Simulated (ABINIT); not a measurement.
# TaP (I4_1/amd) in ABINIT: reference runs

Reference runs on TaP: the cell as given.

Program: ABINIT 10.8.3 (patched build). These are calculated values, not measurements. Logs are shortened: lines on timing, memory, paths and dates and some standing lists are left out, and cuts for length are marked. The log counts tension as positive stress, the text compression.

## 1. The crystal as given

It takes space group I4_1/amd (No. 141, tetragonal). Conventional cell: a = 3.330 Å, b = 3.330 Å, c = 11.390 Å, α = 90.00°, β = 90.00°, γ = 90.00°. Ta (site symmetry -4m2) has 4 P at 2.35 Å as nearest neighbours. P (site symmetry -4m2) has 4 Ta at 2.35 Å as nearest neighbours.

Measurements of this composition are mostly on another form, of space group No. 109.

## 2. Single point, PBE

File run.abi:

```
# Pseudopotentials
pp_dirpath "./"
pseudos "Ta.GGA_PBE-JTH.xml, P.GGA_PBE-JTH.xml"

# Structure
structure "poscar:POSCAR"
natom 4

# Plane-wave basis
ecut 544.227725 eV
pawecutdg 40.0

# k points
kptopt 1
ngkpt 11 11 11
nshiftk 1
shiftk 0.0 0.0 0.0

# Exchange and correlation
ixc 11

# Bands and occupations
nband 22
occopt 3
tsmear 0.05 eV

# SCF cycle
nstep 100
tolvrs 1.0e-9

# Output
iomode 3
prtwf 0
prteig 0
prtebands 0
enunit 1
prtden 1
prtvha 1
prtvclmb 1
prtpot 1
```

File POSCAR:

```
TaP
1.0
   -1.6650000000      1.6650000000      5.6950000000
    1.6650000000     -1.6650000000      5.6950000000
    1.6650000000      1.6650000000     -5.6950000000
Ta P
2 2
Direct
    0.7500000000      0.2500000000      0.5000000000  Ta
    0.0000000000      0.0000000000      0.0000000000  Ta
    0.2500000000      0.7500000000      0.5000000000  P
    0.5000000000      0.5000000000      0.0000000000  P
```

Potentials or basis: JTH PAW PBE v2.0.

On the command line:

```
$ abinit run.abi > log 2>&1
```

run.abo:

```text
.Version 10.8.3 of ABINIT
 Symmetries : space group I4_1/a m d (#141); Bravais tI (body-center tetrag.)
================================================================================
 Values of the parameters that define the memory need of the present run
     intxc =       0    ionmov =       0      iscf =      17    lmnmax =      18
     lnmax =       6     mgfft =      48  mpssoang =       3    mqgrid =    3001
     natom =       4  nloc_mem =       2    nspden =       1   nspinor =       1
    nsppol =       1      nsym =      16    n1xccc =       1    ntypat =       2
    occopt =       3   xclevel =       2
       mpw =        1838          nfft =      110592          nkpt =         126
 PAW method is used; the additional fine FFT grid is defined by:
   mgfftf=        72    nfftf =    373248
================================================================================
================================================================================

--------------------------------------------------------------------------------
------------- Echo of variables that govern the present computation ------------
--------------------------------------------------------------------------------
 -outvars: echo values of preprocessed input variables --------
            acell      1.0000000000E+00  1.0000000000E+00  1.0000000000E+00 Bohr
              amu      1.80947900E+02  3.09737620E+01
             ecut      2.00000000E+01 Hartree
           enunit           1
                       outvar_i_n : Printing only first  50 k-points.
              ixc          11
                       outvar_i_n : Printing only first  50 k-points.
         kptrlatt       11    0    0      0   11    0      0    0   11
          kptrlen      6.92206680E+01
            natom           4
            nband          22
            ngfft          48      48      48
          ngfftdg          72      72      72
             nkpt         126
            nstep         100
             nsym          16
           ntypat           2
                       prtocc : prtvol=0, do not print more k-points.
           occopt           3
        pawecutdg      4.00000000E+01 Hartree
         pawxcdev           0
        prtebands           0
           prteig           0
           prtpot           1
         prtvclmb           1
           prtvha           1
            prtwf           0
            rprim     -3.1463939996E+00  3.1463939996E+00  1.0761990287E+01
                       3.1463939996E+00 -3.1463939996E+00  1.0761990287E+01
                       3.1463939996E+00  3.1463939996E+00 -1.0761990287E+01
          spgroup         141
           tolvrs      1.00000000E-09
           tsmear      1.83746611E-03 Hartree
            typat      1  1  2  2
           useylm           1
                       outvars : Printing only first  50 k-points.
           xangst      0.0000000000E+00  1.6650000000E+00  2.8475000000E+00
                       0.0000000000E+00  0.0000000000E+00  0.0000000000E+00
                       1.6650000000E+00 -3.5250283395E-16  2.8475000000E+00
                       9.4785946129E-18  5.9628350314E-17  5.6950000000E+00
            xcart      0.0000000000E+00  3.1463939996E+00  5.3809951435E+00
[... 167 lines left out ...]
    3     -0.00000000000000     0.00000000000000    -0.00000000000000
    4     -0.00000000000000     0.00000000000000     0.00000000000000
 frms,max,avg= 7.4391949E-29 1.7163130E-28   0.000E+00  0.000E+00  0.000E+00 e/A
 length scales=  1.000000000000  1.000000000000  1.000000000000 bohr
              =  0.529177210544  0.529177210544  0.529177210544 angstroms
 Fermi (or HOMO) energy (eV) =   6.19935   Average Vxc (eV)= -12.09675
 Eigenvalues (   eV  ) for nkpt= 126  k points:
 kpt#   1, nband= 22, wtk=  0.00075, kpt=  0.0000  0.0000  0.0000 (reduced coord)
 -61.97419  -61.95922  -28.58006  -28.58006  -28.56210  -28.56210  -28.51721  -28.22177
  -7.94749   -6.10996    0.10863    2.44763    2.59263    4.21422    4.98861    4.98861
   5.16277    5.16277    5.67772    6.20731    7.07125    7.51910
 prteigrs : prtvol=0 or 1, do not print more k-points.

--- !EnergyTerms
iteration_state     : {dtset: 1, }
comment             : Components of total free energy in Hartree
kinetic             :  1.75922416631394E+01
hartree             :  2.07761907774946E+01
xc                  : -2.10458427809071E+01
Ewald energy        : -1.07653861790931E+02
psp_core            :  1.30687120120108E+01
local_psp           : -2.51971374341822E+01
PAW spherical_terms : -2.88232720076406E+01
internal            : -1.31282969561016E+02
'-kT*entropy'       : -7.14812187369380E-04
total_energy        : -1.31283684373203E+02
total_energy_eV     : -3.57241104327470E+03
...

--- !EnergyTermsDC
iteration_state     : {dtset: 1, }
comment             : '"Double-counting" decomposition of free energy'
band_energy         : -2.10597688468103E+01
Ewald energy        : -1.07653861790931E+02
psp_core            :  1.30687120120108E+01
xc_dc               : -2.87070781136571E+01
PAW spherical_terms :  1.30690281602874E+01
internal            : -1.31282968579100E+02
'-kT*entropy'       : -7.14812187369380E-04
total_energy_dc     : -1.31283683391288E+02
total_energy_dc_eV  : -3.57241101655541E+03
...

--- !EnergyTermsWithPAWCore
iteration_state     : {dtset: 1, }
comment             : 'Components of total free energy, including PAW core contributions'
Total energy        : -3.18940398933088E+04
Total energy DC     : -3.18940398923269E+04
Total energy (eV)   : -8.67881038481552E+05
Total energy DC (eV): -8.67881038454833E+05
...

 Cartesian components of stress tensor (hartree/bohr^3)
  sigma(1 1)= -1.14819681E-03  sigma(3 2)=  0.00000000E+00
  sigma(2 2)= -1.14819681E-03  sigma(3 1)=  0.00000000E+00
  sigma(3 3)=  4.07745692E-04  sigma(2 1)=  0.00000000E+00

-Cartesian components of stress tensor (GPa)         [Pressure=  1.8522E+01 GPa]
- sigma(1 1)= -3.37811165E+01  sigma(3 2)=  0.00000000E+00
- sigma(2 2)= -3.37811165E+01  sigma(3 1)=  0.00000000E+00
- sigma(3 3)=  1.19962924E+01  sigma(2 1)=  0.00000000E+00

== END DATASET(S) ==============================================================
================================================================================

 -outvars: echo values of variables after computation  --------
            acell      1.0000000000E+00  1.0000000000E+00  1.0000000000E+00 Bohr
           etotal     -1.3128368339E+02
            fcart      2.0214223168E-30  5.4844791541E-31  1.0445342915E-30
                      -1.0968958308E-31 -3.3376973138E-30 -7.1468135733E-31
                      -1.6766836271E-30  1.9900824359E-30 -6.4138070530E-31
                      -2.3504910661E-31  7.9916696246E-31  3.1152777114E-31
            rprim     -3.1463939996E+00  3.1463939996E+00  1.0761990287E+01
                       3.1463939996E+00 -3.1463939996E+00  1.0761990287E+01
                       3.1463939996E+00  3.1463939996E+00 -1.0761990287E+01
           strten     -1.1481968118E-03 -1.1481968118E-03  4.0774569227E-04
                       0.0000000000E+00  0.0000000000E+00  0.0000000000E+00
           xangst      0.0000000000E+00  1.6650000000E+00  2.8475000000E+00
                       0.0000000000E+00  0.0000000000E+00  0.0000000000E+00
                       1.6650000000E+00 -3.5250283395E-16  2.8475000000E+00
                       9.4785946129E-18  5.9628350314E-17  5.6950000000E+00
             xred      7.5000000000E-01  2.5000000000E-01  5.0000000000E-01
                       0.0000000000E+00  0.0000000000E+00  0.0000000000E+00
                       2.5000000000E-01  7.5000000000E-01  5.0000000000E-01
                       5.0000000000E-01  5.0000000000E-01  2.0752836314E-17
 Calculation completed.
```

Wall time 7.1 min (1 thread of Arm Neoverse V1, shared host); peak memory 0.4 GiB.

Results:

```yaml
Free_energy: -3572.4110 eV
Pressure: 18.5 GPa
Band_gap_on_the_k_mesh: none (metal or under the smearing width)
Valence_electrons_inside_the_program's_atomic_spheres: Ta 10.76; P 1.65
```

Stress tensor (GPa, compression positive):
```
 33.78   0.00   0.00
  0.00  33.78   0.00
  0.00   0.00 -12.00
```

Caveat: so large a pressure means that the cell lies far from this level's equilibrium, or that cutoff or potentials fall short.
